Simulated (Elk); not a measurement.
GaFe₃ (Pm-3m): Kerr rotation and ellipticity

```
Ga Fe
1.0
     3.70100    0.00000    0.00000
     0.00000    3.70100    0.00000
     0.00000    0.00000    3.70100
Ga Fe
1 3
Direct
  0.00000 0.00000 0.00000
  0.00000 0.50000 0.50000
  0.50000 0.00000 0.50000
  0.50000 0.50000 0.00000
```

The source of the geometry is a structure as deposited in COD; atoms and cell stay fixed.

Settings: PBE, 8×8×8 k mesh, Fermi–Dirac smearing of 0.03 eV. Elk is version 11.2.3 with local patches, all-electron APW+lo. Site moments are integrated in spheres about the atoms. Seed fields start moments on Fe2↑, Fe3↑, Fe4↑.

Spin–orbit coupling is on, with moments along z. The ground state is converged again, to looser thresholds, on a 12×12×12 mesh, where the moments are read and the optical conductivity of independent particles is summed with a Lorentzian width of 0.4 eV and a Drude term of the same width. θ + iε = −σxy/(σxx √(1 + 4πiσxx/ω)) for light along z, polarised along x, and the spin magnetisation along +z, which has the majority spins' angular momentum along −z.

```csv
ħω (eV),rotation θ (°),ellipticity ε (°),Re σxx (10¹⁵ s⁻¹),ω Im σxy (10³⁰ s⁻²)
0.40,-0.175,+0.131,5.67,+0.041
0.60,-0.240,+0.101,5.68,+0.082
0.80,-0.253,+0.063,6.10,+0.131
1.00,-0.253,+0.049,6.58,+0.190
1.20,-0.254,+0.047,6.89,+0.258
1.40,-0.264,+0.052,6.97,+0.338
1.60,-0.286,+0.052,6.72,+0.431
1.80,-0.308,+0.043,6.21,+0.489
2.00,-0.329,+0.030,5.73,+0.514
2.20,-0.348,+0.011,5.44,+0.541
2.39,-0.366,-0.009,5.24,+0.576
2.59,-0.386,-0.032,5.03,+0.610
2.79,-0.407,-0.066,4.77,+0.632
2.99,-0.421,-0.110,4.55,+0.639
3.19,-0.424,-0.161,4.37,+0.634
3.39,-0.418,-0.216,4.25,+0.629
3.59,-0.395,-0.277,4.19,+0.618
3.79,-0.349,-0.330,4.15,+0.581
3.99,-0.293,-0.366,4.12,+0.533
4.19,-0.232,-0.393,4.13,+0.489
4.39,-0.157,-0.405,4.19,+0.429
4.59,-0.080,-0.384,4.33,+0.359
4.79,-0.026,-0.339,4.53,+0.285
4.99,+0.003,-0.293,4.69,+0.217
5.19,+0.017,-0.251,4.80,+0.157
5.39,+0.017,-0.219,4.83,+0.117
5.59,+0.018,-0.200,4.79,+0.090
5.79,+0.023,-0.187,4.77,+0.062
5.99,+0.036,-0.174,4.76,+0.017
6.19,+0.054,-0.152,4.73,-0.046
6.39,+0.064,-0.116,4.66,-0.096
6.59,+0.056,-0.082,4.55,-0.098
6.78,+0.042,-0.060,4.44,-0.079
6.98,+0.031,-0.044,4.35,-0.061
```

What spin and orbital moments go with this spectrum?

Site moments (μB): Ga1 -0.12, Fe2 2.42, Fe3 2.42, Fe4 2.42. Cell moment 7.04 μB. Orbital moments in the spheres (μB, signed like the spin moments): Ga1 0.000, Fe2 +0.060, Fe3 +0.060, Fe4 +0.056.

Elk makes no search for lower states. An unnamed-code run of the same cell ends with similar spin moments, but no second code checked the orbital moments or the optical spectrum, which moves with the basis, the empty states and the mesh. The magnetic state is the one that this cell and start allow. It needn't be the compound's measured order, which may need a larger cell or be absent.

Timing: the Elk run behind this (4 atoms in its input) needed 27 min on 2 threads of Arm Neoverse N1. Launch command: `OMP_NUM_THREADS=2 elk`. The host was shared with other jobs.
